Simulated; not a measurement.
## Two inputs for NaH2N

Cell: a Materials Project structure (computed, not necessarily an observed phase), atoms as given.

Space group Fddd:1 (No. 70); a = 7.8110, b = 9.0005, c = 10.1430 Å.

```
site  Wyckoff  site symmetry       x       y       z
  Na      16g            ..2  0.2500  0.2500  0.3968
   H      32h              1  0.5747  0.7157  0.6782
   N      16e            2..  0.4913  0.2500  0.2500
```

One atom of each set is listed; the run and its k-mesh use a cell of 16 atoms with edges of 6.78, 6.40, 5.96 Å.

Reference run. Method: Kohn–Sham DFT, PBE, plane waves and PAW, scalar-relativistic, 420 eV cutoff, Γ-centred 6×6×6 k-points, Fermi–Dirac smearing 0.02 eV.

Problem. The input is changed as follows: `scf.mixing`: not typed → {algorithm: anderson, beta: 0.001, ndim: 1}; `scf.max_iter`: not typed → 75. What happens to V_zz (10²¹ V/m²) and η?

Solution. 

```csv
site,V_zz reference,η reference,V_zz changed,η changed
Na,-1.02,0.49,-1.02,0.49
H,3.78,0.10,3.78,0.10
N,-7.02,0.85,-7.02,0.85
```

All printed values agree. Density mixing stalled, and the program went over to minimising the free energy directly, which can end on another state. SCF iterations: 7 and 38. The changed input holds mixing far too weak, which doesn't reach the result here.

Of two timed runs behind this (inputs of 16 atoms), the shorter took 29 s of wall time and the longer 2.3 min, on one thread of Arm Neoverse V1. Launch command: `dft run input.yaml --threads 1 --pin off --max-ram 2560MiB --backend cpu --events-out ev --progress --plain --runs-dir out`. The hosts were shared with other jobs. The program was a development build.
